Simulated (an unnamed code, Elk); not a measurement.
BaTiO3: Fourier components of the all-electron density

```
Ba Ti O
1.0
     3.99980    0.00000    0.00000
     0.00000    3.99980    0.00000
     0.00000    0.00000    4.01800
Ba Ti O
1 1 3
Direct
  0.00000 0.00000 0.00000
  0.50000 0.50000 0.50000
  0.50000 0.50000 0.00000
  0.50000 0.00000 0.50000
  0.00000 0.50000 0.50000
```

Atom numbers follow the list: Ba1, Ti2, O3, O4, O5.

The cell is COD entry 2100860, as deposited and not checked against the literature; nothing was relaxed.

Spin–orbit coupling is left out, though it moves levels of the heavy atoms by tenths of an eV or more.

All numbers below come from Elk 11.2.3 with local patches, DFT, PBE, all-electron APW+lo, Dirac cores, scalar-relativistic bands.

Sampling and basis: a Γ-centred 7×7×7 k mesh, Fermi–Dirac smearing of 0.0544 eV, R·Kmax = 8 on the mean sphere radius, lmax = 10, no spin polarisation; local orbitals for empty d or f shells were added to the species files; the unnamed code's LAPW agrees with Elk's plain run of this crystal within 0.15 eV in the gap (where the two part, Elk's levels and gaps are left out).

|F| is in electrons for the cell listed above (5 atoms), for atoms at rest (no thermal factor, no anomalous dispersion); h k l refer to that cell's reciprocal vectors, one member of each set of equal d and |F|.

Question: List the first reflections with d and |F|.

Answer: 
```tsv
h k l	count	d (Å)	sin θ/λ (1/Å)	F modulus (e)
0 0 1	2	4.0180	0.124	24.07
0 1 0	4	3.9998	0.125	24.06
1 0 1	8	2.8347	0.176	56.44
1 -1 0	4	2.8283	0.177	56.40
1 -1 1	8	2.3128	0.216	44.97
0 0 2	2	2.0090	0.249	70.93
0 2 0	4	1.9999	0.250	70.76
1 0 2	8	1.7953	0.279	21.63
0 2 -1	8	1.7904	0.279	21.62
2 -1 0	8	1.7888	0.280	21.62
1 -1 2	8	1.6379	0.305	47.18
1 -2 1	16	1.6341	0.306	47.14
0 2 -2	8	1.4173	0.353	58.14
2 -2 0	4	1.4141	0.354	58.05
0 0 3	2	1.3393	0.373	20.16
1 2 2	16	1.3360	0.374	20.37
2 2 -1	8	1.3339	0.375	20.36
3 0 0	4	1.3333	0.375	20.14
1 0 3	8	1.2700	0.394	42.12
3 0 -1	8	1.2654	0.395	42.04
```

Question: What is F(000)?

Answer: The number of electrons in the cell, 102.

Wall times with 5 atoms in the input: unnamed code, 29 s on 2 threads of Intel Xeon 6975P-C (Granite Rapids). The times give a sense of scale. The hosts were shared with other jobs. The unnamed code was a development build.
